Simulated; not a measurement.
# Ti3InC at several levels of theory

One geometry, relaxed with PBE, and single points on it; plane waves with PAW potentials, scalar-relativistic unless the row names spin-orbit coupling. No spin polarisation. Meshes are on the primitive cell of 5 atoms. Gaps are the least over mesh and band path; pressure is positive in compression. Smearing is Gaussian, 0.10 eV.

```yaml
crystal:
  lattice:
    - [4.24626, 0.00000, 0.00000]
    - [0.00000, 4.24626, 0.00000]
    - [0.00000, 0.00000, 4.24626]
  atoms:
    - { symbol: Ti, position: [0.50000, 0.50000, 0.00000] }
    - { symbol: Ti, position: [0.50000, 0.00000, 0.50000] }
    - { symbol: Ti, position: [0.00000, 0.50000, 0.50000] }
    - { symbol: In, position: [0.00000, 0.00000, 0.00000] }
    - { symbol: C, position: [0.50000, 0.50000, 0.50000] }
```

```tsv
level	cutoff (eV)	k mesh	gap (eV)	pressure (GPa)	rough cost with bands (core-min)
PBE	420	8×8×8	0	0.0	1.1
r2SCAN	500	8×8×8	0	-1.6	1.3
PBE with spin-orbit coupling	420	8×8×8	0	0.0	1.1
LDA	420	8×8×8	0	-9.2	1.1
```